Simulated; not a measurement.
**CuO: equation of state with PBE**

CuO:

```
CELL_PARAMETERS angstrom
1.99097 -2.15355 0.00000
1.99097 2.15355 0.00000
0.00000 0.00000 5.15593
ATOMIC_POSITIONS crystal
Cu 0.50000 0.00000 0.00000
Cu 0.00000 0.50000 0.50000
O 0.50000 0.50000 0.25000
O 0.50000 0.50000 0.75000
```

Measurements of this composition are mostly on another form, of space group No. 15.

```
Program             : unnamed code
Task                : equation of state
Functional          : PBE
Potentials or basis : built-in PAW
Cutoff              : 420 eV
Density cutoff      : 1680 eV
k mesh              : 9 × 9 × 5
Occupations         : fermi-dirac, width 0.05 eV
Spin                : no spin polarisation
```

| Quantity | Value |
| --- | --- |
| Equilibrium volume | 11.16 Å³/atom |
| Bulk modulus at fixed shape and positions | 152 GPa |
| Pressure derivative of the bulk modulus | 4.7 |

Energy against volume, from the lowest point:
| volume (Å³/atom) | energy (meV/atom) |
| --- | --- |
| 10.390 | 27.99 |
| 10.611 | 13.37 |
| 10.832 | 4.24 |
| 11.053 | 0.00 |
| 11.274 | 0.16 |
| 11.496 | 4.20 |
| 11.717 | 11.78 |

All runs of the series together: 17 s on 2 threads of Arm Neoverse V2, on a shared host.

Caveat: the cell was scaled at fixed shape and fractional positions, which overstates the stiffness of a crystal with free parameters, most of all of layers and chains; the run has no spin polarisation.
